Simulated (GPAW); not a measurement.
# In2Au (Fm-3m) in GPAW: a series of runs, part 2 of 2

GPAW 26.7.0. Earlier steps stand in the parts before.

### 3 Band structure, LDA

The input, run.py:

```python
from ase import Atoms
from ase.dft.bandgap import bandgap
from ase.io import write
from ase.units import GPa
from gpaw import GPAW, PW

atoms = Atoms(['Au', 'In', 'In'],
              cell=[[0.0, 3.251, 3.251],
                    [3.251, 0.0, 3.251],
                    [3.251, 3.251, 0.0]],
              scaled_positions=[[0.0, 0.0, 0.0],
                                [0.75, 0.75, 0.75],
                                [0.25, 0.25, 0.25]],
              pbc=True)

calc = GPAW(mode=PW(600),
            xc='LDA',
            kpts={'size': (7, 7, 7), 'gamma': True},
            occupations={'name': 'fermi-dirac', 'width': 0.05},
            nbands=32,
            convergence={'density': 1e-05, 'energy': 1e-05},
            maxiter=150,
            txt='gpaw.txt')
atoms.calc = calc
energy = atoms.get_potential_energy()
forces = atoms.get_forces()
stress = atoms.get_stress()
calc.write('gs.gpw')
write('result.traj', atoms)
print(f'Energy: {energy:.6f} eV')
print('Forces (eV/A):')
print(forces.round(4))
print('Stress (GPa):', (stress / GPa).round(3))
print('Fermi level:', round(calc.get_fermi_level(), 4), 'eV')
print(f'Gap: {bandgap(calc)[0]:.4f} eV, direct: {bandgap(calc, direct=True)[0]:.4f} eV')

path = atoms.cell.bandpath('GXWKGLUWLK,UX', npoints=60, eps=1e-4)
bs_calc = calc.fixed_density(kpts=path, symmetry='off', nbands=48,
                             convergence={'bands': 'CBM+6.0', 'eigenstates': 1e-6}, txt='bands.txt')
bs = bs_calc.band_structure()
bs.write('bs.json')
print(f'Gap on the path: {bandgap(bs_calc)[0]:.4f} eV')
```

Potentials or basis: the program's PAW data sets (release 1.2.1) made for this functional, pw.

On the command line:

```sh
$ OMP_NUM_THREADS=1 python run.py
```

gpaw.txt:

```text
__  _  _
 | _ |_)|_||  |
 |__||  | ||/\| - 26.7.0

Input parameters:
  mode=PW(ecut=600.0),
  convergence={'density': 1e-05, 'energy': 1e-05},
  kpts=MonkhorstPack(size=(7, 7, 7), gamma=True),
  maxiter=150,
  nbands=32,
  occupations=Occupations(name='fermi-dirac', width=0.05),
  xc=XC(name='LDA')

Diagonalizing LCAO Hamiltonian
Converting LCAO to pw mode

                      In

            In

       Au

Atoms  # Å, Bohr magnetons
|   | symbol |        x |        y |        z |    initial magnetic moments |
|---|--------|----------|----------|----------|-----------------------------|
| 0 |     Au | 0.000000 | 0.000000 | 0.000000 | ( 0.0000,  0.0000,  0.0000) |
| 1 |     In | 4.876500 | 4.876500 | 4.876500 | ( 0.0000,  0.0000,  0.0000) |
| 2 |     In | 1.625500 | 1.625500 | 1.625500 | ( 0.0000,  0.0000,  0.0000) |

Unit cell  # Å
| periodic |        x |        y |        z |  lengths |    angles |
|----------|----------|----------|----------|----------|-----------|
|      yes | 0.000000 | 3.251000 | 3.251000 | 4.597608 | 60.000000 |
|      yes | 3.251000 | 0.000000 | 3.251000 | 4.597608 | 60.000000 |
|      yes | 3.251000 | 3.251000 | 0.000000 | 4.597608 | 60.000000 |

Number of symmetries: 48
Symmetry operations  # r_c * U_cc + t_c -> r_c
|    | kind |            matrix            |
|----|------|------------------------------|
|  0 |  σ   |  1, 0, 0,  1, 0,-1,  1,-1, 0 |
|  1 |  C2  |  1, 0, 0,  1,-1, 0,  1, 0,-1 |
|  2 |  E   |  1, 0, 0,  0, 1, 0,  0, 0, 1 |
|  3 |  σ   |  1, 0, 0,  0, 0, 1,  0, 1, 0 |
|  4 |  C4  |  1, 0,-1,  1, 0, 0,  1,-1, 0 |
|  5 |  S6  |  1, 0,-1,  1,-1, 0,  1, 0, 0 |
|  6 |  σ   |  1, 0,-1,  0, 1,-1,  0, 0,-1 |
|  7 |  C3  |  1, 0,-1,  0, 0,-1,  0, 1,-1 |
|  8 |  S6  |  1,-1, 0,  1, 0, 0,  1, 0,-1 |
|  9 |  C4  |  1,-1, 0,  1, 0,-1,  1, 0, 0 |
| 10 |  C3  |  1,-1, 0,  0,-1, 1,  0,-1, 0 |
| 11 |  σ   |  1,-1, 0,  0,-1, 0,  0,-1, 1 |
| 12 |  σ   |  0, 1, 0,  1, 0, 0,  0, 0, 1 |
| 13 |  C4  |  0, 1, 0,  0, 1,-1, -1, 1, 0 |
| 14 |  C3  |  0, 1, 0,  0, 0, 1,  1, 0, 0 |
| 15 |  S6  |  0, 1, 0, -1, 1, 0,  0, 1,-1 |
| 16 |  C2  |  0, 1,-1,  1, 0,-1,  0, 0,-1 |
| 17 |  σ   |  0, 1,-1,  0, 1, 0, -1, 1, 0 |
| 18 |  S4  |  0, 1,-1,  0, 0,-1,  1, 0,-1 |
| 19 |  C4  |  0, 1,-1, -1, 1, 0,  0, 1, 0 |
| 20 |  C3  |  0, 0, 1,  1, 0, 0,  0, 1, 0 |
| 21 |  σ   |  0, 0, 1,  0, 1, 0,  1, 0, 0 |
| 22 |  S6  |  0, 0, 1,  0,-1, 1, -1, 0, 1 |
| 23 |  C4  |  0, 0, 1, -1, 0, 1,  0,-1, 1 |
| 24 |  S4  |  0, 0,-1,  1, 0,-1,  0, 1,-1 |
| 25 |  C3  |  0, 0,-1,  0, 1,-1,  1, 0,-1 |
| 26 |  C2  |  0, 0,-1,  0,-1, 0, -1, 0, 0 |
| 27 |  S6  |  0, 0,-1, -1, 0, 0,  0,-1, 0 |
| 28 |  S4  |  0,-1, 1,  1,-1, 0,  0,-1, 0 |
| 29 |  C4  |  0,-1, 1,  0, 0, 1, -1, 0, 1 |
| 30 |  C2  |  0,-1, 1,  0,-1, 0,  1,-1, 0 |
| 31 |  σ   |  0,-1, 1, -1, 0, 1,  0, 0, 1 |
| 32 |  C3  |  0,-1, 0,  1,-1, 0,  0,-1, 1 |
| 33 |  S6  |  0,-1, 0,  0, 0,-1, -1, 0, 0 |
| 34 |  S4  |  0,-1, 0,  0,-1, 1,  1,-1, 0 |
| 35 |  C2  |  0,-1, 0, -1, 0, 0,  0, 0,-1 |
| 36 |  C2  | -1, 1, 0,  0, 1, 0,  0, 1,-1 |
| 37 |  S6  | -1, 1, 0,  0, 1,-1,  0, 1, 0 |
| 38 |  S4  | -1, 1, 0, -1, 0, 1, -1, 0, 0 |
| 39 |  C3  | -1, 1, 0, -1, 0, 0, -1, 0, 1 |
| 40 |  S6  | -1, 0, 1,  0, 0, 1,  0,-1, 1 |
| 41 |  C2  | -1, 0, 1,  0,-1, 1,  0, 0, 1 |
| 42 |  C3  | -1, 0, 1, -1, 1, 0, -1, 0, 0 |
| 43 |  S4  | -1, 0, 1, -1, 0, 0, -1, 1, 0 |
| 44 |  C2  | -1, 0, 0,  0, 0,-1,  0,-1, 0 |
| 45 |  i   | -1, 0, 0,  0,-1, 0,  0, 0,-1 |
| 46 |  σ   | -1, 0, 0, -1, 1, 0, -1, 0, 1 |
| 47 |  C2  | -1, 0, 0, -1, 0, 1, -1, 1, 0 |

BZ-sampling:
  Number of BZ points: 343
  Number of IBZ points: 20

  Monkhorst-Pack size: [7, 7, 7]
  Monkhorst-Pack shift: [0, 0, 0]

K-points  # in reciprocal-cell coordinates
|     |                                coordinates |     weight |
|-----|--------------------------------------------|------------|
|   0 | (  0.00000000,   0.00000000,   0.00000000) | 0.00291545 |
|   1 | (  0.14285714,   0.14285714,   0.00000000) | 0.01749271 |
|   2 | (  0.14285714,   0.14285714,   0.14285714) | 0.02332362 |
|   3 | (  0.28571429,   0.14285714,   0.14285714) | 0.03498542 |
|   4 | (  0.28571429,   0.28571429,   0.00000000) | 0.01749271 |
|   5 | (  0.28571429,   0.28571429,   0.14285714) | 0.06997085 |
|   6 | (  0.28571429,   0.28571429,   0.28571429) | 0.02332362 |
|   7 | (  0.42857143,  -0.28571429,  -0.28571429) | 0.03498542 |
|   8 | (  0.42857143,   0.28571429,  -0.42857143) | 0.13994169 |
|   9 | (  0.42857143,   0.28571429,  -0.28571429) | 0.06997085 |
| ... |                                            |            |
|  19 | (  0.42857143,   0.42857143,   0.42857143) | 0.02332362 |

Plane wave coefficients: 2304
Cutoff: 600.0 eV

Spin-components: 1 (collinear spins)
Bands:           32
Projectors:      18
Spin-degeneracy: 2
Datatype:        complex128

Parallelization:
  kpt:    1
  domain: 1
  band:   1

Density:
  Valence electrons: 37.0
  Components: 1
  Grid points: [27 27 27]
  Charge: 0.0  # |e|

Potential:
  Grid points: [27 27 27]

species:
  Au:
    name:    Gold
    Z:       79.0
    valence: 11
    core:    68
    charge:  0.0  # [|e|]
    compensation charges:
      type: gauss
      rc: 0.42  # [Å]
      lmax: 2
    cutoffs:
      filter: 2.33  # [Å]
      core: 2.81  # [Å]
    projectors
    | kind |    occ | energy [eV] | rcut [Å] |
    |------|--------|-------------|----------|
    |   6s |  1.000 |      -6.048 |    1.323 |
    |   6p |  0.000 |      -0.888 |    1.323 |
    |   5d | 10.000 |      -7.129 |    1.323 |
    |    s |        |      21.163 |    1.323 |
    |    p |        |      26.323 |    1.323 |
    |    d |        |      20.082 |    1.323 |

    Using partial waves for Au as LCAO basis

  In:
    name:    Indium
    Z:       49.0
    valence: 13
    core:    36
    charge:  0.0  # [|e|]
    compensation charges:
      type: gauss
      rc: 0.36  # [Å]
      lmax: 2
    cutoffs:
      filter: 2.09  # [Å]
      core: 2.48  # [Å]
    projectors
    | kind |    occ | energy [eV] | rcut [Å] |
    |------|--------|-------------|----------|
    |   5s |  2.000 |      -8.474 |    1.185 |
    |   5p |  1.000 |      -2.700 |    1.244 |
    |   4d | 10.000 |     -18.723 |    1.148 |
    |    s |        |      18.738 |    1.185 |
    |    p |        |      24.512 |    1.244 |
    |    d |        |       8.489 |    1.148 |

    Using partial waves for In as LCAO basis

Reference energy: -835982.153779  # eV

eigensolver:
  PPCG
  Converge bands: occupied
  niter=2

density mixing:
  MSR1-Mixer
  Pratt-step length: 0.05
  Maximum mixing coefficient: 0.75
  Old densities: 10
  SVD Regularization: 0.005
  Good broyden scale: 1.0
  Trust region scale: 1.0
  Backstep threshold: 4.0
  History deletion threshold: 6.0
  Fourier metric: weight=20.0, sigma=0.015

occupation numbers:
  Fermi-Dirac:
    width: 0.0500  # eV

poisson solver:
  ecut: 4800.0  # eV

xc functional:
  name: None

convergence criteria:
- Maximum integral of absolute [dens]ity change: 1e-05 electrons / valence electron
- Maximum [total energy] change in last 3 cyles: 1e-05 eV / valence electron
- Maximum integral of absolute [eigenst]ate change: 4e-08 eV^2 / valence electron
maximum number of iterations: 150

SCF iterations
|iter     | |      energy | eigst |  dens |
|---------|-|-------------|-------|-------|
|iter:   1| |  -13.117707 | -0.05 |       |
|iter:   2| |  -12.852031 | -2.06 | -1.18 |
|iter:   3| |  -12.204068 | -1.80 | -1.24 |
|iter:   4| |  -12.168102 | -3.14 | -1.71 |
|iter:   5| |  -12.159686 | -3.73 | -2.05 |
|iter:   6| |  -12.159479 | -5.22 | -2.80 |
|iter:   7| |  -12.159463c| -5.82 | -3.29 |
|iter:   8| |  -12.159464c| -7.86c| -4.63 |
|iter:   9| |  -12.159464c| -7.61c| -4.75 |
|iter:  10| |  -12.159464c| -8.35c| -5.54c|

Converged in 10 steps
Energy contributions relative to reference atoms: (reference = -835982.153779)

Energy contributions:
  Kinetic:           9.752404
  Coulomb:          -9.226313
  Zero:              0.418502
  External:          0.000000
  Xc:              -13.096812
  Entropy:          -0.014489
  Spinorbit:         0.000000
  ----------------------------
  Free energy:     -12.166708
  Extrapolated:    -12.159464

dipole moment: (-22.761934, -22.761934, -22.761934)  # |e|*Ang

Fermi level: 7.509
Eigenvalues  # (at kpt = [0.000, 0.000, 0.000])
| band index |      eig [eV] | occ [0-2] |
|------------|---------------|-----------|
|          0 |        -7.241 |     2.000 |
|        ... |               |           |
|          8 |        -6.587 |     2.000 |
|          9 |        -6.587 |     2.000 |
|         10 |        -2.562 |     2.000 |
|         11 |         1.847 |     2.000 |
|         12 |         1.847 |     2.000 |
|         13 |         1.847 |     2.000 |
[... 8 lines left out ...]
|         22 |        11.249 |     0.000 |
|         23 |        11.629 |     0.000 |
|        ... |               |           |
|         31 |        25.222 |     0.000 |

No gap
No difference between direct/indirect transitions

Forces  # eV/Ang
|        x |        y |       z |
|----------|----------|---------|
|  0.00000 |  0.00000 | 0.00000 |  # Au   0
|  0.00000 |  0.00000 | 0.00000 |  # In   1
| -0.00000 | -0.00000 | 0.00000 |  # In   2

Stress tensor  # eV/Ang^3
|         x |        y |         z |
|-----------|----------|-----------|
|  0.007089 | 0.000000 | -0.000000 |
|  0.000000 | 0.007089 |  0.000000 |
| -0.000000 | 0.000000 |  0.007089 |

# Writing to gs.gpw (mode='')
```

Results:

```yaml
Free_energy: -12.1667 eV
Pressure: -1.1 GPa
Band_gap_along_the_path: none (metal or under the smearing width)
```

Levels at the corners of the path, in eV from the Fermi level:
| point | band 15 | band 16 | band 17 | band 18 | band 19 | band 20 | band 21 | band 22 | band 23 | band 24 |
| --- | --- | --- | --- | --- | --- | --- | --- | --- | --- | --- |
| Γ | -4.79 | -4.79 | 0.18 | 3.05 | 3.05 | 3.05 | 3.74 | 3.74 | 3.74 | 4.12 |
| X | -4.96 | -4.82 | -4.26 | -1.93 | -1.93 | -0.33 | 2.44 | 8.91 | 8.91 | 10.06 |
| W | -4.95 | -4.57 | -3.95 | -3.95 | -2.17 | 3.60 | 3.60 | 5.07 | 5.82 | 8.72 |
| K | -4.93 | -4.79 | -4.35 | -3.39 | -1.18 | 1.01 | 4.42 | 6.57 | 6.74 | 7.92 |
| Γ | -4.79 | -4.79 | 0.18 | 3.05 | 3.05 | 3.05 | 3.74 | 3.74 | 3.74 | 4.12 |
| L | -4.80 | -4.80 | -4.68 | 0.84 | 0.84 | 1.68 | 2.76 | 3.61 | 3.61 | 9.13 |
| U | -4.93 | -4.79 | -4.35 | -3.39 | -1.18 | 1.01 | 4.42 | 6.57 | 6.74 | 7.92 |
| W | -4.95 | -4.57 | -3.95 | -3.95 | -2.17 | 3.60 | 3.60 | 5.07 | 5.82 | 8.72 |
| L | -4.80 | -4.80 | -4.68 | 0.84 | 0.84 | 1.68 | 2.76 | 3.61 | 3.61 | 9.13 |
| K | -4.93 | -4.79 | -4.35 | -3.39 | -1.18 | 1.01 | 4.42 | 6.57 | 6.74 | 7.92 |
| U | -4.93 | -4.79 | -4.35 | -3.39 | -1.18 | 1.01 | 4.42 | 6.57 | 6.74 | 7.92 |
| X | -4.96 | -4.82 | -4.26 | -1.93 | -1.93 | -0.33 | 2.44 | 8.91 | 8.91 | 10.06 |

Caveat: with these Cu and Au data sets, volumes or pressures lay over 1.5 % or 2 GPa off other programs in two to four cells of ten; spin-orbit coupling is left out, which moves the levels of the heavy elements.
